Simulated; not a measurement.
**ZrO2: rattled cells**

This session takes ZrO2 and sets out to compute energies and forces of randomly disturbed cells.

The COD entry's cell or inner coordinates are ideal or old and differ from later refinements, so a difference from it is no clean test against experiment.

Program: an electronic-structure code. Level of theory: DFT PBE, scalar-relativistic, plane waves, PAW. These are calculated values, not measurements.

### 1 Starting point

The structure is cubic, space group Fm-3m (No. 225). The conventional cell has a = 5.070 Å, b = 5.070 Å, c = 5.070 Å, α = 90.00°, β = 90.00°, γ = 90.00°. Around Zr (site symmetry m-3m) lie 8 O at 2.20 Å. Around O (site symmetry -43m) lie 4 Zr at 2.20 Å.

Structure file:

```
CELL_PARAMETERS angstrom
5.07000 0.00000 0.00000
0.00000 -5.07000 0.00000
0.00000 0.00000 -5.07000
ATOMIC_POSITIONS crystal
Zr 0.00000 0.50000 0.50000
Zr 0.50000 0.00000 0.50000
Zr 0.50000 0.50000 0.00000
Zr 0.00000 0.00000 0.00000
O 0.25000 0.25000 0.25000
O 0.75000 0.75000 0.25000
O 0.75000 0.25000 0.75000
O 0.25000 0.75000 0.75000
O 0.75000 0.75000 0.75000
O 0.25000 0.25000 0.75000
O 0.25000 0.75000 0.25000
O 0.75000 0.25000 0.25000
```

No relaxation comes first: the listed cell is the starting point.

### 2 The reference cell

The reference gives a free energy of -21295.2073 eV, pressure 6.76 GPa, largest force 0.000 eV/Å and gap on the mesh 3.39 eV. It was computed beforehand with the settings of the runs below.

### 3 Next: rattled cells

All atoms are moved at random with no net shift, in some cells together with a random strain.

### 4 At rms move = 0.302 Å

Input file input.yaml:

```yaml
crystal:
  lattice:
    - [5.5286407488, 0.0139088363, 0.0318422514]
    - [-0.0139088363, -4.9385203075, -0.0643827165]
    - [-0.0318422514, -0.0643827165, -5.1894501119]
  atoms:
    - { symbol: Zr, position: [0.0160006636, 0.4866920186, 0.4927628997] }
    - { symbol: Zr, position: [0.4656289774, -0.1043731401, 0.5014295921] }
    - { symbol: Zr, position: [0.4653746022, 0.5047988143, 0.0362621772] }
    - { symbol: Zr, position: [0.0313655598, 0.0443098252, 0.014233709] }
    - { symbol: O, position: [0.2175804627, 0.2357057867, 0.1706070811] }
    - { symbol: O, position: [0.7859101224, 0.7501070078, 0.2223101869] }
    - { symbol: O, position: [0.7292500454, 0.2449627971, 0.7605580949] }
    - { symbol: O, position: [0.3062324391, 0.7372796349, 0.740686797] }
    - { symbol: O, position: [0.7161187059, 0.7356374859, 0.7789353617] }
    - { symbol: O, position: [0.2418541111, 0.288575568, 0.7669973647] }
    - { symbol: O, position: [0.3013892384, 0.7795573713, 0.2657768674] }
    - { symbol: O, position: [0.7232950719, 0.2967468303, 0.2494398681] }
basis:
  ecutwfc: 420
kpoints:
  mp_grid: { grid: [6, 6, 6] }
hamiltonian:
  xc: pbe
scf:
  occupations: { method: gaussian, width: 0.05 }
output:
  forces: true
  stress: true
  eigenvalues: true
```

Started as:

```sh
> dft run input.yaml --threads 2 --pin off --max-ram 5120MiB --backend cpu --events-out ev --progress --plain --runs-dir out
```

Output, shortened:

```text
Warning: RAYON_NUM_THREADS=2 ignored (pool sized by the plan → 2); use --threads N
[...]
Pseudopotentials: kind: paw
Pseudopotential: Zr, paw, valence charge 12, recommended cutoff 420 eV (normal), Zr.paw
Pseudopotential: O, paw, valence charge 6, recommended cutoff 420 eV (normal), O.paw
Functional definition: PBE
[...]
Crystal: 12 atoms, lattice volume = 141.660 Å³
Basis set: ecut = 420 eV, 2763 PW (Γ), exchange–correlation on 80×72×72 points (8 copies of the dense FFT grid, shifted against one another)
Bands: 60, of which v1, the nominal top of the filled ones, is band 48 counted from 1 (47 counted from 0)
Symmetry: 1 space group operations
Space group: P1 (ITA 1), of the structure as read, at distance tolerance 5.2e-5 Å
[...]
Entropy (-TS):   -0.000000 eV (-0.000 meV/atom)
Fermi energy:    13.177442 eV
[...]
--- Forces (eV/Å), atoms counted from 1 ---
  atom   1  Zr    -6.50884971     0.80858420    -1.80522506
  atom   2  Zr    18.18508738   -13.72865980    -7.57571443
  atom   3  Zr     7.91447067     1.15861633     3.86919338
  atom   4  Zr   -14.26109688     8.72278775     8.80809045
  atom   5  O      6.98439892    -8.47730793   -12.29761132
  atom   6  O      1.46983881    -1.71119270    -2.32561603
  atom   7  O      2.62819058     0.30897373     0.64762818
  atom   8  O     -8.43264522     1.68050579    -5.85617811
[...]
--- Stress (GPa, compression-positive) ---
        5.470018     -22.366649     -14.076601
      -22.366649      40.642017       9.200358
      -14.076602       9.200359      41.904265
  P = ⅓ Tr σ = 29.3388 GPa (293.388 kbar)
--- Band table (eV; the first three rows and the last of 112) ---
[...]
```

Run time: 54 s. Hardware: 2 threads of Arm Neoverse V2, shared host; peak memory 0.84 GiB.

### 5 Changing settings: dispersion d3bjatm

Changes to input.yaml since step 4:

```diff
@@ -24,2 +24,3 @@
   xc: pbe
+  dispersion: d3bjatm
 scf:
@@ -28,3 +29,3 @@
   forces: true
+  eigenvalues: true
   stress: true
-  eigenvalues: true
```

Started as:

```sh
> dft run input.yaml --threads 2 --pin off --max-ram 5120MiB --backend cpu --events-out ev --progress --plain --runs-dir out
```

Output, shortened:

```text
Warning: RAYON_NUM_THREADS=2 ignored (pool sized by the plan → 2); use --threads N
[...]
[... 4 set-up lines as earlier in the session ...]
[...]
Crystal: 12 atoms, lattice volume = 141.660 Å³
[...]
  atom   5  O      6.98504659    -8.47817542   -12.29585511
  atom   6  O      1.47289270    -1.71349549    -2.32304978
  atom   7  O      2.62446181     0.30961999     0.64693434
  atom   8  O     -8.43190673     1.67872788    -5.85858693
[...]
--- Stress (GPa, compression-positive) ---
        2.455209     -22.367867     -14.081273
      -22.367867      37.622999       9.194528
      -14.081273       9.194528      38.869649
  P = ⅓ Tr σ = 26.3160 GPa (263.160 kbar)
--- Band table (eV; the first three rows and the last of 112) ---
[...]
```

Wall time 56 s (2 threads of Arm Neoverse V2, shared host); peak memory 0.84 GiB.

```
    run     ending                                     energy change  pressure (GPa)  gap (eV)  force (eV/Å)  cycles  time
 step 4  converged                                                 0            29.3      0.32         24.01      10  54 s
variant  converged  -230.9 meV/atom (offset of the dispersion model)            26.3      0.32         24.01      10  56 s
```

Changing the dispersion term moves the energy by -230.9 meV/atom, and the pressure goes from 29.3 to 26.3 GPa. The dispersion term adds attraction between atoms and pulls the pressure down.

### 6 Point rms move = 0.309 Å

Input file input.yaml:

```yaml
crystal:
  lattice:
    - [5.0432523169, 0.0265895458, -0.0061358515]
    - [-0.0265895458, -5.1040192416, -0.1004327345]
    - [0.0061358515, -0.1004327345, -5.1171058568]
  atoms:
    - { symbol: Zr, position: [0.036885908, 0.511816955, 0.5575564613] }
    - { symbol: Zr, position: [0.5402282493, -0.01649579, 0.4478916281] }
    - { symbol: Zr, position: [0.4357186325, 0.5122909804, -0.0094762465] }
    - { symbol: Zr, position: [-0.0275473397, -0.0562865271, 0.0374372678] }
    - { symbol: O, position: [0.2267644506, 0.237878297, 0.2559762577] }
    - { symbol: O, position: [0.748696048, 0.8147583869, 0.2093613273] }
    - { symbol: O, position: [0.7865888152, 0.2220936041, 0.7329147411] }
    - { symbol: O, position: [0.1784519143, 0.7486933515, 0.7525537823] }
    - { symbol: O, position: [0.770955745, 0.7235903428, 0.7657238488] }
    - { symbol: O, position: [0.2493083323, 0.2521929331, 0.7316884635] }
    - { symbol: O, position: [0.2210996105, 0.7651918807, 0.2455678175] }
    - { symbol: O, position: [0.832849634, 0.2842755855, 0.2728046512] }
basis:
  ecutwfc: 420
kpoints:
  mp_grid: { grid: [6, 6, 6] }
hamiltonian:
  xc: pbe
scf:
  occupations: { method: gaussian, width: 0.05 }
output:
  forces: true
  stress: true
  eigenvalues: true
```

Started as:

```sh
> dft run input.yaml --threads 2 --pin off --max-ram 5120MiB --backend cpu --events-out ev --progress --plain --runs-dir out
```

Output, shortened:

```text
Warning: RAYON_NUM_THREADS=2 ignored (pool sized by the plan → 2); use --threads N
[...]
[... 4 set-up lines as earlier in the session ...]
[...]
Crystal: 12 atoms, lattice volume = 131.664 Å³
[...]
  atom   5  O      5.73022106    -0.49311368     1.19505119
  atom   6  O    -14.86088913    11.84688889   -10.49886080
  atom   7  O     -2.79297051     0.89922778    -1.11412974
  atom   8  O      8.86803587    -5.16389148    -4.25959237
[...]
--- Stress (GPa, compression-positive) ---
       57.578514      -6.298531      12.482328
       -6.298531      27.084739       1.253726
       12.482328       1.253726      43.205358
  P = ⅓ Tr σ = 42.6229 GPa (426.229 kbar)
--- Band table (eV; the first three rows and the last of 112) ---
[...]
```

Wall time 52 s (2 threads of Arm Neoverse V2, shared host); peak memory 0.81 GiB.

### 7 A further run, with the input changed

Changes to input.yaml since step 6:

```diff
@@ -28,3 +28,4 @@
   forces: true
+  eigenvalues: true
   stress: true
-  eigenvalues: true
+total_charge: 1
```

Started as:

```sh
> dft run input.yaml --threads 2 --pin off --max-ram 5120MiB --backend cpu --events-out ev --progress --plain --runs-dir out
```

Output, shortened:

```text
Warning: RAYON_NUM_THREADS=2 ignored (pool sized by the plan → 2); use --threads N
[...]
[... 4 set-up lines as earlier in the session ...]
[...]
Crystal: 12 atoms, lattice volume = 131.664 Å³
[...]
  atom   5  O      4.12808675    -0.94460055     0.72265853
  atom   6  O    -14.98514632    11.69068443   -10.68339045
  atom   7  O     -2.46468560     0.39398437    -0.58200147
  atom   8  O      8.85545544    -4.91810752    -4.23089913
[...]
--- Stress (GPa, compression-positive) ---
       57.616877      -7.213454      12.138643
       -7.213454      38.861412       0.613213
       12.138647       0.613211      48.605640
  P = ⅓ Tr σ = 48.3613 GPa (483.613 kbar)
--- Band table (eV; the first three rows and the last of 112) ---
[...]
```

Run time: 67 s. Hardware: 2 threads of Arm Neoverse V2, shared host; peak memory 0.82 GiB.

### 8 Checking the result

The run converged and reported no error. That alone doesn't make the input a sound one.

In the input, total_charge is 1. With this charge the calculation describes a differently charged system.

To undo it: delete total_charge (the default then holds).

```
    run     ending   energy change  pressure (GPa)  gap (eV)  force (eV/Å)  cycles  time
 step 6  converged               -            42.6      1.63         25.17      10  52 s
altered  converged  not comparable            48.4      0.00         24.63      14  67 s
```

After a change of charge the difference of the totals has no physical meaning; the pressure goes from 42.6 to 48.4 GPa, the Fermi level moves into a band, so no gap parts filled from empty levels (it was 1.63 eV) and the largest force goes from 25.17 to 24.63 eV/Å. A charged periodic cell is neutralised by a uniform background, so its energy and pressure also depend on the cell's size.

### 9 At rms move = 0.153 Å

Input file input.yaml:

```yaml
crystal:
  lattice:
    - [4.9288294225, -0.0822646367, -0.2248547862]
    - [0.0822646367, -5.4568666396, 0.4808997829]
    - [0.2248547862, 0.4808997829, -5.8654555779]
  atoms:
    - { symbol: Zr, position: [0.0133036004, 0.5004941811, 0.4986826191] }
    - { symbol: Zr, position: [0.5042809485, 0.00817533, 0.4628557024] }
    - { symbol: Zr, position: [0.5405404798, 0.4909841059, 0.0254953694] }
    - { symbol: Zr, position: [0.0115738729, 0.0360585738, -0.0005971132] }
    - { symbol: O, position: [0.2303617666, 0.2140914134, 0.2542210214] }
    - { symbol: O, position: [0.7487285072, 0.7551980679, 0.2505748308] }
    - { symbol: O, position: [0.7764334772, 0.2384631633, 0.7414052419] }
    - { symbol: O, position: [0.2390024746, 0.7536451715, 0.7550931271] }
    - { symbol: O, position: [0.7430224856, 0.7646164805, 0.7471220875] }
    - { symbol: O, position: [0.2224547354, 0.2372377094, 0.757586505] }
    - { symbol: O, position: [0.2503593364, 0.7551215379, 0.2679678454] }
    - { symbol: O, position: [0.7199383154, 0.2459142653, 0.2395927633] }
basis:
  ecutwfc: 420
kpoints:
  mp_grid: { grid: [6, 6, 6] }
hamiltonian:
  xc: pbe
scf:
  occupations: { method: gaussian, width: 0.05 }
output:
  forces: true
  stress: true
  eigenvalues: true
```

Started as:

```sh
> dft run input.yaml --threads 2 --pin off --max-ram 5120MiB --backend cpu --events-out ev --progress --plain --runs-dir out
```

Output, shortened:

```text
Warning: RAYON_NUM_THREADS=2 ignored (pool sized by the plan → 2); use --threads N
[...]
[... 4 set-up lines as earlier in the session ...]
[...]
Crystal: 12 atoms, lattice volume = 156.284 Å³
[...]
  atom   5  O      0.54670639    -1.20873463    -0.53305627
  atom   6  O      0.89294686     1.12057327     0.70381794
  atom   7  O     -2.37084026    -1.23676775    -0.32138044
  atom   8  O     -0.24574621     0.92559872     0.35942042
[...]
--- Stress (GPa, compression-positive) ---
       12.677501       2.243912       0.192690
        2.243912     -19.229791       1.724882
        0.192690       1.724882     -41.827856
  P = ⅓ Tr σ = -16.1267 GPa (-161.267 kbar)
--- Band table (eV; the first three rows and the last of 112) ---
[...]
```

It took 58 s on 2 threads of Arm Neoverse V2, shared host; peak memory 0.91 GiB.

### 10 rms move = 0.108 Å

Input file input.yaml:

```yaml
crystal:
  lattice:
    - [5.0447410637, 0.0397933608, 0.0459891844]
    - [-0.0397933608, -4.9879860017, 0.0387571889]
    - [-0.0459891844, 0.0387571889, -5.0560711552]
  atoms:
    - { symbol: Zr, position: [-0.0033567347, 0.4982206497, 0.5278649345] }
    - { symbol: Zr, position: [0.5127771104, -0.0081541388, 0.5163648322] }
    - { symbol: Zr, position: [0.511397881, 0.4928056597, -0.0124852931] }
    - { symbol: Zr, position: [-0.0056293184, 0.0049313821, -0.0069993007] }
    - { symbol: O, position: [0.2424813655, 0.2466761294, 0.2282941732] }
    - { symbol: O, position: [0.7645331291, 0.7448307597, 0.2526518193] }
    - { symbol: O, position: [0.7566844939, 0.2499428132, 0.752995438] }
    - { symbol: O, position: [0.2211549518, 0.743389438, 0.7460357978] }
    - { symbol: O, position: [0.762291421, 0.756502331, 0.7615313917] }
    - { symbol: O, position: [0.2354544193, 0.2719650762, 0.7211180435] }
    - { symbol: O, position: [0.2564635958, 0.7513075417, 0.2578548302] }
    - { symbol: O, position: [0.7457476853, 0.247582358, 0.2547733333] }
basis:
  ecutwfc: 420
kpoints:
  mp_grid: { grid: [6, 6, 6] }
hamiltonian:
  xc: pbe
scf:
  occupations: { method: gaussian, width: 0.05 }
output:
  forces: true
  stress: true
  eigenvalues: true
```

Started as:

```sh
> dft run input.yaml --threads 2 --pin off --max-ram 5120MiB --backend cpu --events-out ev --progress --plain --runs-dir out
```

Output, shortened:

```text
[...]
SCF converged after 8 iterations
Free energy (F): -21293.361596 eV
[...]
E sigma→0 (E₀):  -21293.361596 eV
Fermi energy:    14.690901 eV
[...]
--- Forces (eV/Å), atoms counted from 1 ---
  atom   1  Zr    -0.36166330    -0.82376065     5.11979934
  atom   2  Zr    -1.74532417     0.46476364     3.52685374
  atom   3  Zr    -1.76835485    -0.53352985    -3.32563077
[...]
  atom   5  O      0.75720219    -0.52232944     0.12713275
  atom   6  O     -0.73426783    -0.50605276     0.02449587
  atom   7  O     -1.10529759    -0.16953452    -0.50426200
  atom   8  O      3.16240854    -2.24373966    -1.56968444
[...]
--- Stress (GPa, compression-positive) ---
       18.431643      -1.416725      -5.743887
       -1.416725      23.762011       2.400602
       -5.743887       2.400602      14.383320
  P = ⅓ Tr σ = 18.8590 GPa (188.590 kbar)
--- Band table (eV; the first three rows and the last of 112) ---
[...]
```

Run time: 47 s. Hardware: 2 threads of Arm Neoverse V2, shared host; peak memory 0.79 GiB.

### 11 A run with other settings

Changes to input.yaml since step 10:

```diff
@@ -23,8 +23,10 @@
 hamiltonian:
-  xc: pbe
+  xc: revpbe
 scf:
   occupations: { method: gaussian, width: 0.05 }
+  algorithm: direct_min
 output:
   forces: true
+  eigenvalues: true
   stress: true
-  eigenvalues: true
+total_charge: -1
```

Started as:

```sh
> dft run input.yaml --threads 2 --pin off --max-ram 5120MiB --backend cpu --events-out ev --progress --plain --runs-dir out
```

Output, shortened:

```text
Warning: RAYON_NUM_THREADS=2 ignored (pool sized by the plan → 2); use --threads N
[...]
[... 3 set-up lines as earlier in the session ...]
Functional definition: revPBE
[...]
Crystal: 12 atoms, lattice volume = 127.200 Å³
[...]
  atom   5  O      0.51219382    -0.61745357    -0.25489471
  atom   6  O     -0.41957045    -0.45846997    -0.03595483
  atom   7  O     -0.22166908    -0.35235647    -0.20302332
  atom   8  O      2.57916978    -1.92340512    -1.26245479
[...]
--- Stress (GPa, compression-positive) ---
       19.982381      -1.905649      -6.141949
       -1.905649      22.111365       2.616721
       -6.141950       2.616721      15.047834
  P = ⅓ Tr σ = 19.0472 GPa (190.472 kbar)
--- Band table (eV; the first three rows and the last of 112) ---
[...]
```

Wall time 3.9 min (2 threads of Arm Neoverse V2, shared host); peak memory 2 GiB.

### 12 Checking the result

The run converged and reported no error. That alone doesn't make the input a sound one.

The suspect setting: total_charge is -1. With this charge the calculation describes a differently charged system.

The way back: delete total_charge (the default then holds).

```
    run     ending   energy change  pressure (GPa)  gap (eV)  force (eV/Å)  cycles     time
step 10  converged               -            18.9      2.66          5.20       8     47 s
altered  converged  not comparable            19.0      0.00          4.71       8  3.9 min
```

A change of functional and charge puts the total energy on another scale; the Fermi level moves into a band, so no gap parts filled from empty levels (it was 2.66 eV) and the largest force goes from 5.20 to 4.71 eV/Å. Cost: 3.9 min against 47 s.

(Part 1 of 3 ends here.)
